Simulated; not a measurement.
## TlCl with Ag replacing Tl: Gradients around a point defect

Defect: Ag replacing Tl, neutral cell, 32 atoms; a supercell of TlCl (CsCl type, Pm-3m) built from a COD entry, with the ions relaxed around the defect (PBE).

```cif
data_Tl15AgCl16
_symmetry_space_group_name_H-M 'Fm-3m'
_symmetry_Int_Tables_number 225
_cell_length_a 15.3360
_cell_length_b 15.3360
_cell_length_c 15.3360
_cell_angle_alpha 90.000
_cell_angle_beta 90.000
_cell_angle_gamma 90.000
loop_
_atom_site_label
_atom_site_type_symbol
_atom_site_symmetry_multiplicity
_atom_site_Wyckoff_symbol
_atom_site_fract_x
_atom_site_fract_y
_atom_site_fract_z
Ag Ag 4 a 0.0000 0.0000 0.0000
Tl2 Tl 24 d 0.0000 0.2500 0.2500
Tl5 Tl 8 c 0.2500 0.2500 0.2500
Tl8 Tl 24 e 0.2445 0.5000 0.5000
Tl12 Tl 4 b 0.5000 0.5000 0.5000
Cl17 Cl 32 f 0.1186 0.1186 0.1186
Cl21 Cl 32 f 0.3726 0.3726 0.3726
```

One atom of each set is listed; the run and its k-mesh use a cell of 32 atoms with edges of 10.84, 10.84, 10.84 Å.

Computed with an electronic-structure code: DFT, PBE, plane waves and PAW, scalar-relativistic, 420 eV cutoff, Γ-centred 2×2×2 k-points, Fermi–Dirac smearing 0.01 eV.

C_Q = eQV_zz/h, which is 24.18 MHz for Q = 1 b and V_zz = 10²¹ V/m²; η = (V_xx − V_yy)/V_zz.

Moments used: Q(35Cl) = -81.12 mb. A dash for C_Q marks nuclei without such a moment.

Q: What gradients do the nuclei at and around the defect feel?

A: The run is not spin-polarised.

```tsv
site	atoms alike	distance (Å)	V_zz (10²¹ V/m²)	η	C_Q (MHz)
Ag	1	0.00	0.00	–	–
Cl17	8	3.15	1.35	0.00	-2.65
Tl8	6	3.75	-1.60	0.00	–
Tl2	6	5.42	-2.30	0.88	–
Cl21	8	6.35	0.66	0.00	-1.29
Tl5	2	6.64	0.00	–	–
Tl12	1	7.67	0.00	–	–
```

In the pure host every site is cubic and has no gradient, so all of these come from the defect and its images.

The impurity has 8 Cl at 3.15 Å.

The defect repeats with the cell of 32 atoms, so it feels its images. Tl2, Cl21, Tl5 and Tl12 lie about as near to a second image as to the first, so V_zz and η there (zeros too) aren't those beside a lone defect. The relaxation keeps the site symmetry m-3m of the start, so the impurity can't leave its site; a start off the site could end lower. Spin–orbit coupling is left out, which by the program's warning shifts gradients at and beside heavy atoms such as Tl by some per cent, and by up to a factor of two. Where η is near 1 the sign of V_zz means little.

Timing: a run of the calculation behind this (32 atoms in its input) took 2.4 min of wall time on one thread of Arm Neoverse V2. Launch command: `dft run input.yaml --threads 1 --pin off --max-ram 3072MiB --backend cpu --events-out ev --progress --plain --runs-dir out`. The machine was shared with other jobs. The program was a development build.
